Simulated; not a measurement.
Crystal: TaNi3.

```
Ta Ni
1.0
     0.00000    2.55115    3.70454
     2.54639    0.00000    3.70454
     2.54639    2.55115    0.00000
Ta Ni
1 3
Direct
  0.00000 0.00000 0.00000
  0.75000 0.75000 0.75000
  0.25000 0.25000 0.25000
  0.50000 0.50000 0.50000
```

The cell comes from a database or a generator and needn't be the stable form of this composition.

Base run:

| Item | Value |
| --- | --- |
| Program | unnamed code |
| Functional | LDA |
| Potentials or basis | all-electron LAPW, scalar-relativistic |
| Cutoff | 298 eV |
| Density cutoff | 1193 eV |
| Basis error allowed | 0.002 eV/atom |
| k mesh | 8 × 8 × 8 |
| Occupations | fermi-dirac, width 0.05 eV |
| Spin | collinear spin, ferromagnetic start |
| Starting moments | [0.0, 1.0, 1.0, 1.0] μB |

Its results: pressure -9.7 GPa; net moment 0.00 μB per cell.

Task: The run is repeated on the same cell with these changes: functional from LDA to PBEsol. What comes out?

Result: Pressure -2.6 GPa; net moment 0.00 μB per cell.

PBEsol binds less tightly than LDA, so the same cell stands under more pressure.

Not every run made on this cell is shown here.

Wall times with 4 atoms in the input: LDA band structure, 81 s; PBEsol band structure, 83 s. They ran on 4 threads of Arm Neoverse V2. This isn't a like-for-like benchmark. The hosts were shared, so the times are rough. The program was a development build.
